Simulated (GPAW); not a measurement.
Runs of GPAW 26.7.0 on BaO. It takes space group P6_3/mmc (No. 194, hexagonal). Conventional cell: a = 3.819 Å, b = 3.819 Å, c = 6.654 Å, α = 90.00°, β = 90.00°, γ = 120.00°. Ba (site symmetry -6m2) has 6 O at 2.76 Å as nearest neighbours. O (site symmetry -3m) is surrounded by 6 Ba at 2.76 Å. The cell comes from a database or a generator and needn't be the stable form of this composition.

| task | level | potentials or basis | cell | k mesh | cutoff (eV) | convergence | supercell | supercell k mesh | displacement | relaxed first | gap on the mesh (eV) | pressure (GPa) |
| --- | --- | --- | --- | --- | --- | --- | --- | --- | --- | --- | --- | --- |
| single point | PBE | GPAW PAW data sets (gpaw-data 1.2.1), pw | as given | 8 × 8 × 4 | 800 | - | - | - | - | - | 2.42 | 0.8 |
| single point | PBE | GPAW PAW data sets (gpaw-data 1.2.1), pw | atoms moved at random, drawn with an rms of 0.05 Å | 8 × 8 × 4 | 800 | - | - | - | - | - | 2.42 | 1.0 |
| phonons | PBE | GPAW PAW data sets (gpaw-data 1.2.1), pw | relaxed | 6 × 6 × 3 | 680 | density=1e-06 eigenstates=1e-09 | 1 × 1 × 1 | 6 × 6 × 3 | 0.02 | cell | (a) | 0.0 |
| band structure | LDA | the program's PAW data sets (release 1.2.1) made for this functional, pw | as given | 7 × 7 × 4 | 800 | - | - | - | - | - | 2.37 | -5.0 |

Alike in all rows: no spin polarisation; smearing fermi-dirac 0.05 eV.

Problem. Fill in the values left out.

Solution. (a) 2.41.

Caveats: spin-orbit coupling is left out, which moves the levels of the heavy elements; the cutoff is short for stress and forces, so pressures can be off by a GPa or more (some runs); the LO-TO splitting is left out (some runs); an odd mesh through Γ misses points on the zone boundary, where band edges often lie (some runs).

A k mesh can miss the band edges, and the runs leave out spin-orbit coupling on Ba.

Wall times: PBE single point (2 runs, 4 atoms), 78 s to 4.5 min each; LDA band structure (4 atoms), 3 min; PBE phonon run, 6.3 min. They ran on one thread of Arm Neoverse V2. Each time covers all that its run computed. The hosts were shared with other jobs.
